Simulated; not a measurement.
# TiRh (Pm-3m): settings compared

The runs below take TiRh through relaxation of cell and atoms, single point, with revPBE, BLYP, PBE.

Everything below comes from runs of the program. Logs are shortened: lines on timing, memory, paths and dates and some standing lists are left out, and cuts for length are marked.

### 1 The crystal as given

The structure is cubic, space group Pm-3m (No. 221). Conventional cell: a = 3.115 Å, b = 3.115 Å, c = 3.115 Å, α = 90.00°, β = 90.00°, γ = 90.00°. Rh (site symmetry m-3m) has 8 Ti at 2.70 Å as nearest neighbours. Around Ti (site symmetry m-3m) lie 8 Rh at 2.70 Å.

The cell comes from a database or a generator and needn't be the stable form of this composition.

### 2 Relaxation of cell and atoms, revPBE

The input, input.yaml:

```yaml
crystal:
  lattice:
    - [3.115202, 0.0, 0.0]
    - [0.0, 3.115202, 0.0]
    - [0.0, 0.0, 3.115202]
  atoms:
    - { symbol: Rh, position: [0.0, 0.0, 0.0] }
    - { symbol: Ti, position: [0.5, 0.5, 0.5] }
hamiltonian:
  xc: revpbe
  pseudopotentials: { kind: paw }
kpoints:
  mp_grid: { grid: [9, 9, 9] }
scf:
  occupations: { method: fermi_dirac, width: 0.05 }
output:
  forces: true
  stress: true
  eigenvalues: true
relax:
  f_tol: 0.01
  max_steps: 40
  cell: { stress_tol: 0.05 }
```

Potentials or basis: built-in PAW.

On the command line:

```bash
$ dft run input.yaml --threads 2 --pin off --max-ram 5632MiB --backend cpu --events-out ev --progress --plain --runs-dir out
```

Output:

```text
Warning: RAYON_NUM_THREADS=2 ignored (pool sized by the plan → 2); use --threads N
Engine: dft, aarch64-unknown-linux-gnu
Pseudopotentials: kind: paw
Pseudopotential: Rh, paw, valence charge 17, recommended cutoff 420 eV (normal), Rh.paw
Pseudopotential: Ti, paw, valence charge 12, recommended cutoff 420 eV (normal), Ti.paw
Functional definition: revPBE
  parameter kappa = 1.245
  parameter beta = 0.06672455060314922
  exchange = pbe_x(kappa = kappa, mu = beta*pi^2/3)
  correlation = pbe_c(beta = beta)
Crystal: 2 atoms, lattice volume = 30.231 Å³
Basis set: ecut = 420 eV, 619 PW (Γ), exchange–correlation on 48×48×48 points (8 copies of the dense FFT grid, shifted against one another)
Bands: 19, of which v1, the nominal top of the filled ones, is band 15 counted from 1 (14 counted from 0)
Symmetry: 48 space group operations
Space group: Pm-3m (ITA 221), of the structure as read, at distance tolerance 3.1e-5 Å
k-points: 35 of 729
Non-local potential: Rh, projectors of the file, l = 0: 3, l = 1: 2, l = 2: 2, l = 3: 1
Non-local potential: Ti, projectors of the file, l = 0: 3, l = 1: 2, l = 2: 3, l = 3: 1
PAW form: soft (Blöchl's): semilocal exchange-correlation on the pseudo side does not see the compensation charge
PAW frozen core: Rh, regenerated for the run's functional, and the local potential with it (the file was generated under x = pbe(κ = 0.804, μ = 0.2195149727645171), c = pbe(β = 0.06672455060314922))
PAW frozen core: Ti, regenerated for the run's functional, and the local potential with it (the file was generated under x = pbe(κ = 0.804, μ = 0.2195149727645171), c = pbe(β = 0.06672455060314922))
PAW one-centre angular grid: Rh, 590 points (default); XC on 64 Gauss nodes
PAW one-centre angular grid: Ti, 590 points (default); XC on 64 Gauss nodes
Initial density: superposition of atomic densities (neutral atoms: chi_scale 0, normalization atom), corrected by the library's trained network
Initial wavefunctions: pseudopotential atomic-orbital guess
Functional: x = revpbe(κ = 1.245, μ = 0.2195149727645171), c = pbe(β = 0.06672455060314922)
SCF iter   1: F=—  HF=-8912.439392 eV  |F-HF|=—  |Δ(HF+E_count)|=         —  Δρ=3.35e-3  dr2=2.90e-3  ethr=1.77e-3  ⟨swp⟩=4.1  Hψ=2614  notcnv=0
preconditioner: auto → none  [metal: Δε(μ)=0.001 eV  Ē_g=4.561 eV  σ=0.050 eV  W_gap=0.01  n_scr=6 (ndim 8)  ℏωp=24.4 eV  f_vac=0.000  D(μ)=3.74/eV (n_scr^D=56)  sad-step TF]
SCF iter   2: F=—  HF=-8912.439869 eV  |F-HF|=—  |Δ(HF+E_count)|=   4.77e-4  Δρ=2.02e-3  dr2=1.46e-3  ethr=9.99e-6  ⟨swp⟩=1.9  Hψ=1085  notcnv=0
SCF iter   3: F=—  HF=-8912.439826 eV  |F-HF|=—  |Δ(HF+E_count)|=   4.28e-5  Δρ=5.18e-4  dr2=1.19e-4  ethr=5.04e-6  ⟨swp⟩=1.0  Hψ=665  notcnv=0
SCF iter   4: F=—  HF=-8912.439814 eV  |F-HF|=—  |Δ(HF+E_count)|=   1.17e-5  Δρ=1.67e-4  dr2=3.82e-6  ethr=4.11e-7  ⟨swp⟩=2.1  Hψ=809  notcnv=0
SCF iter   5: F=—  HF=-8912.439817 eV  |F-HF|=—  |Δ(HF+E_count)|=   3.12e-6  Δρ=2.41e-5  dr2=7.99e-8  ethr=1.32e-8  ⟨swp⟩=2.1  Hψ=900  notcnv=0
SCF iter   6: F=-8912.439817 eV  HF=-8912.439817 eV  |F-HF|=4.26e-10  |Δ(HF+E_count)|=   9.60e-9  Δρ=2.09e-6  dr2=7.05e-10  ethr=2.76e-10  ⟨swp⟩=2.1  Hψ=2206  notcnv=0
SCF 1 converged in 6 iterations: F = -8912.439817 eV  dr2 = 7.05e-10
relax step   1: F+E_penalty+E_count = -8912.43981731 eV  Δ(F+E_penalty+E_count) = +0.000e0 eV  max|allowed force component| = 5.982e-30 eV/Å  Δτ_max = 0.0000 Å  P = +1.987 GPa  Ω = 30.231 Å³  (6 SCF iters, dr2 threshold 1.00e-7 eV, accepted)
Crystal: 2 atoms, lattice volume = 30.842 Å³
Initial density: handed on by an earlier stage of this run
Initial wavefunctions: those handed on with the density
iter 1 solved again at ethr=1.05e-4 eV; its pass at ethr=3.10e-3 eV (dr2=3.04e-2 eV) is discarded
SCF iter   1: F=—  HF=-8912.443101 eV  |F-HF|=—  |Δ(HF+E_count)|=         —  Δρ=7.79e-3  dr2=3.17e-2  ethr=1.05e-4  ⟨swp⟩=1.0  Hψ=3424  notcnv=0
preconditioner: auto → none  [metal: Δε(μ)=0.013 eV  Ē_g=4.457 eV  σ=0.050 eV  W_gap=0.06  n_scr=6 (ndim 8)  ℏωp=24.1 eV  f_vac=0.000  D(μ)=3.72/eV (n_scr^D=56)]
SCF iter   2: F=—  HF=-8912.440588 eV  |F-HF|=—  |Δ(HF+E_count)|=   2.51e-3  Δρ=2.80e-3  dr2=4.29e-3  ethr=1.05e-4  ⟨swp⟩=1.0  Hψ=665  notcnv=0
SCF iter   3: F=—  HF=-8912.440185 eV  |F-HF|=—  |Δ(HF+E_count)|=   4.03e-4  Δρ=7.44e-4  dr2=2.90e-4  ethr=1.48e-5  ⟨swp⟩=1.3  Hψ=677  notcnv=0
SCF iter   4: F=—  HF=-8912.440163 eV  |F-HF|=—  |Δ(HF+E_count)|=   2.19e-5  Δρ=1.34e-4  dr2=1.40e-6  ethr=1.00e-6  ⟨swp⟩=1.3  Hψ=682  notcnv=0
SCF iter   5: F=—  HF=-8912.440171 eV  |F-HF|=—  |Δ(HF+E_count)|=   7.55e-6  Δρ=1.17e-5  dr2=5.42e-8  ethr=4.84e-9  ⟨swp⟩=2.3  Hψ=993  notcnv=0
SCF iter   6: F=-8912.440171 eV  HF=-8912.440171 eV  |F-HF|=1.30e-9  |Δ(HF+E_count)|=   1.50e-9  Δρ=2.07e-6  dr2=1.43e-9  ethr=1.87e-10  ⟨swp⟩=1.7  Hψ=2025  notcnv=0
SCF 2 converged in 6 iterations: F = -8912.440171 eV  dr2 = 1.43e-9
relax step   2: F+E_penalty+E_count = -8912.44017068 eV  Δ(F+E_penalty+E_count) = -3.534e-4 eV  max|allowed force component| = 1.446e-30 eV/Å  Δτ_max = 0.0000 Å  P = -1.590 GPa  Ω = 30.842 Å³  energy of the carried Pulay correction = -2.794e-4 eV  (6 SCF iters, dr2 threshold 2.00e-7 eV, accepted)
Crystal: 2 atoms, lattice volume = 30.567 Å³
iter 1 solved again at ethr=2.23e-5 eV; its pass at ethr=3.10e-3 eV (dr2=6.47e-3 eV) is discarded
SCF iter   1: F=—  HF=-8912.442262 eV  |F-HF|=—  |Δ(HF+E_count)|=         —  Δρ=3.48e-3  dr2=6.25e-3  ethr=2.23e-5  ⟨swp⟩=1.0  Hψ=2915  notcnv=0
preconditioner: auto → none  [metal: Δε(μ)=0.048 eV  Ē_g=4.486 eV  σ=0.050 eV  W_gap=0.22  n_scr=6 (ndim 8)  ℏωp=24.2 eV  f_vac=0.000  D(μ)=3.83/eV (n_scr^D=56)]
SCF iter   2: F=—  HF=-8912.441780 eV  |F-HF|=—  |Δ(HF+E_count)|=   4.82e-4  Δρ=1.29e-3  dr2=8.98e-4  ethr=2.15e-5  ⟨swp⟩=1.0  Hψ=665  notcnv=0
SCF iter   3: F=—  HF=-8912.441696 eV  |F-HF|=—  |Δ(HF+E_count)|=   8.39e-5  Δρ=3.55e-4  dr2=6.48e-5  ethr=3.10e-6  ⟨swp⟩=1.2  Hψ=680  notcnv=0
SCF iter   4: F=—  HF=-8912.441693 eV  |F-HF|=—  |Δ(HF+E_count)|=   2.72e-6  Δρ=6.14e-5  dr2=3.14e-7  ethr=2.23e-7  ⟨swp⟩=1.3  Hψ=680  notcnv=0
iter 5 did not close the SCF: its close was put off for the readings that it lacked (scf_convergence_deferred on its scf_iter line)
SCF iter   5: F=-8912.441693 eV  HF=-8912.441693 eV  |F-HF|=1.26e-10  |Δ(HF+E_count)|=   1.35e-7  Δρ=3.37e-6  dr2=1.44e-9  ethr=1.08e-9  ⟨swp⟩=2.3  Hψ=968  notcnv=0
SCF iter   6: F=-8912.441693 eV  HF=-8912.441693 eV  |F-HF|=4.73e-11  |Δ(HF+E_count)|=  4.98e-10  Δρ=6.24e-7  dr2=6.17e-11  ethr=4.95e-12  ⟨swp⟩=1.3  Hψ=1965  notcnv=0
SCF 3 converged in 6 iterations: F = -8912.441693 eV  dr2 = 6.17e-11
relax step   3: F+E_penalty+E_count = -8912.44169321 eV  Δ(F+E_penalty+E_count) = -1.523e-3 eV  max|allowed force component| = 4.667e-30 eV/Å  Δτ_max = 0.0000 Å  P = -0.030 GPa  Ω = 30.567 Å³  energy of the carried Pulay correction = -1.545e-4 eV  (6 SCF iters, dr2 threshold 2.00e-7 eV, accepted)
Initial wavefunctions: pseudopotential atomic-orbital guess (no wavefunctions were taken with the density)
iter 1 solved again at ethr=3.32e-9 eV; its pass at ethr=3.10e-3 eV (dr2=9.63e-7 eV) is discarded
SCF iter   1: F=—  HF=-8912.441840 eV  |F-HF|=—  |Δ(HF+E_count)|=         —  Δρ=6.62e-5  dr2=6.82e-8  ethr=3.32e-9  ⟨swp⟩=3.9  Hψ=4806  notcnv=0
preconditioner: auto → none  [metal: Δε(μ)=0.001 eV  Ē_g=4.487 eV  σ=0.050 eV  W_gap=0.00  n_scr=6 (ndim 8)  ℏωp=24.2 eV  f_vac=0.000  D(μ)=3.78/eV (n_scr^D=56)]
SCF iter   2: F=—  HF=-8912.441847 eV  |F-HF|=—  |Δ(HF+E_count)|=   7.50e-6  Δρ=3.24e-5  dr2=1.43e-8  ethr=2.35e-10  ⟨swp⟩=2.1  Hψ=1126  notcnv=0
SCF iter   3: F=—  HF=-8912.441848 eV  |F-HF|=—  |Δ(HF+E_count)|=   7.68e-7  Δρ=5.35e-6  dr2=1.25e-9  ethr=4.94e-11  ⟨swp⟩=2.0  Hψ=1146  notcnv=0
SCF iter   4: F=—  HF=-8912.441848 eV  |F-HF|=—  |Δ(HF+E_count)|=   1.93e-8  Δρ=1.09e-6  dr2=3.67e-11  ethr=4.32e-12  ⟨swp⟩=2.3  Hψ=1194  notcnv=0
iter 5 did not close the SCF: its close was put off for the readings that it lacked (scf_convergence_deferred on its scf_iter line)
SCF iter   5: F=-8912.441848 eV  HF=-8912.441848 eV  |F-HF|=0.00e0  |Δ(HF+E_count)|=  7.64e-10  Δρ=8.93e-8  dr2=1.32e-12  ethr=1.00e-12  ⟨swp⟩=1.0  Hψ=665  notcnv=0
SCF iter   6: F=-8912.441848 eV  HF=-8912.441848 eV  |F-HF|=0.00e0  |Δ(HF+E_count)|=  3.64e-12  Δρ=1.32e-8  dr2=2.28e-14  ethr=1.00e-12  ⟨swp⟩=3.1  Hψ=2500  notcnv=0
SCF 4 converged in 6 iterations: F = -8912.441848 eV  dr2 = 2.28e-14
relax step   4: F+E_penalty+E_count = -8912.44184790 eV  Δ(F+E_penalty+E_count) = -1.547e-4 eV  max|allowed force component| = 1.841e-30 eV/Å  Δτ_max = 0.0000 Å  P = -0.037 GPa  Ω = 30.567 Å³  stress off target by 3.67e-2 GPa  SCF on the basis re-selected at this cell (its energy is not comparable with the rows above)  (6 SCF iters)
basis re-selected at this cell: Δ(F+E_penalty+E_count) = -1.547e-4 eV, ΔP = -0.006 GPa vs the last step (what re-selecting the basis moved, of the pressure what is left beyond the Pulay correction that the steps carried, after the strain that the cell walked since its last selection, with what the two solves' SCF thresholds leave and, on support functions, any second-order correction that the steps lacked; it is no measure of the basis error at this ecutwfc). This SCF's stress stands 3.67e-2 GPa from its target on what of the cell is left free (relax.cell.stress_tol is 5.00e-2 GPa) and its largest allowed force component is 1.84e-30 eV/Å (relax.f_tol is 1.00e-2 eV/Å): within both
SCF converged after 6 iterations
Free energy (F): -8912.441848 eV
Harris-Foulkes:  -8912.441848 eV  (|F-HF|=0.00e0)
Internal energy: -8912.412450 eV  (E = F + TS)
E sigma→0 (E₀):  -8912.427149 eV
Entropy (-TS):   -0.029398 eV (-14.699 meV/atom)
Fermi energy:    18.197979 eV
--- Per-component energies (eV) ---
  E_band       = -270.432651
  E_kinetic    = 845.506209
  E_local      = -2511.942085  (includes V_loc(G=0)·N_el)
  E_nonlocal   = 360.322449
  E_hartree    = 938.728972
  E_xc         = -320.246924
  E_vxc        = -401.216119  (∫ρ·V_xc dr)
  E_paw        = -4642.278244  (= ΣΔE_a)
  E_vpaw       = -440.562100  (= ΣTr[D̂ρ^β])
  E_aug_tail   = 0.001044  (compensation charges beyond the density's cutoff)
  E_ewald      = -3582.391214
  E_core_change = -0.112657  (= ΣΔE_core)
  E_smearing   = -0.029398  (= −TS)
  E_closure    = -0.000000  (closes the sum)
  Σ components = -8912.441848   (vs F -8912.441848, Δ=0.00e0)
--- Forces (eV/Å), atoms counted from 1 ---
  atom   1  Rh     0.00000000    -0.00000000    -0.00000000
  atom   2  Ti     0.00000000    -0.00000000     0.00000000
  max |Σ_I F_I| component: 4.73e-30 eV/Å
--- Stress (GPa, compression-positive) ---
       -0.036727       0.000000      -0.000000
        0.000000      -0.036727       0.000000
       -0.000000       0.000000      -0.036727
  P = ⅓ Tr σ = -0.0367 GPa (-0.367 kbar)
--- Band table (eV; the first three rows and the last of 35) ---
  k-point 0: bands = ["-60.6783", "-39.5268", "-28.5463", "-28.5463", "-28.5463", "-15.6220", "-15.6220", "-15.6220", "10.7572", "13.1230", "13.1230", "15.8701", "15.8701", "15.8701", "18.9366", "18.9366", "20.5441", "20.5441", "20.5441"]
  k-point 1: bands = ["-60.6776", "-39.5252", "-28.5550", "-28.5453", "-28.5453", "-15.6450", "-15.6214", "-15.6214", "10.9933", "13.2263", "13.2754", "15.8312", "15.8312", "15.9311", "18.7602", "18.9994", "20.2037", "20.2037", "20.4492"]
  k-point 2: bands = ["-60.6761", "-39.5211", "-28.5768", "-28.5426", "-28.5426", "-15.7029", "-15.6199", "-15.6199", "11.6567", "13.5185", "13.6802", "15.7380", "15.7380", "16.0971", "18.2852", "19.1331", "19.5046", "19.5046", "20.1983"]
  k-point 34: bands = ["-60.6636", "-39.4788", "-28.6086", "-28.6082", "-28.6082", "-15.7721", "-15.7721", "-15.7705", "14.1289", "14.2353", "14.2353", "16.2284", "16.2284", "16.3262", "17.6098", "17.6098", "20.4409", "20.4409", "25.2579"]
--- Relaxed structure (3 steps of the walk, 3 accepted, 1 SCFs on fresh bases) ---
  F+E_penalty+E_count = -8912.44184790 eV   max|allowed force component| = 1.841e-30 eV/Å   (the final SCF, on the basis selected at the relaxed cell)
  cell:  # Å, volume = 30.5673 Å³
    - [3.126696468111021, 6.459890021798854e-34, 0.0]
    - [6.459890021798854e-34, 3.126696468111021, -1.2839532962581572e-34]
    - [0.0, -1.2839532962581572e-34, 3.126696468111021]
  atoms:
    - { symbol: Rh, position: [-3.2199790341108774e-36, 9.659937102317624e-37, -1.6099895170578183e-37] }
    - { symbol: Ti, position: [0.5, 0.5, 0.5] }
```

It took 2.6 s on 2 threads of Arm Neoverse V2, shared host; peak memory 0.31 GiB.

What came out:

- Free energy: -8912.4418 eV
- Relaxed volume: 15.28 Å³/atom
- Relaxed cell: a = 3.127 Å, b = 3.127 Å, c = 3.127 Å, α = 90.00°, β = 90.00°, γ = 90.00°
- Space group after relaxing (to 0.05 Å): Pm-3m (No. 221)
- Energy gained by relaxing: 1.0 meV/atom
- Ionic steps: 4
- Pressure after relaxing: 0.0 GPa
- Band gap on the k mesh: none (metal or under the smearing width)

Step by step:
```
step  energy change (eV)  largest force (eV/Å)  volume (Å³)
   1              0.0000                0.0000        30.23
   2             -0.0004                0.0000        30.84
   3             -0.0019                0.0000        30.57
   4             -0.0020                0.0000        30.57
```

Final structure:
```
Rh Ti
1.0
     3.12670    0.00000    0.00000
     0.00000    3.12670    0.00000
     0.00000    0.00000    3.12670
Rh Ti
1 1
Direct
  0.00000 0.00000 0.00000
  0.50000 0.50000 0.50000
```

Caveat: the plane-wave basis is chosen anew once the cell has moved, so the energies of steps on either side of that aren't comparable; the PAW data sets come from PBE, with cores solved anew for the run's functional, which leaves a small shift of forces and pressure.

(Part 1 of 2 ends here.)
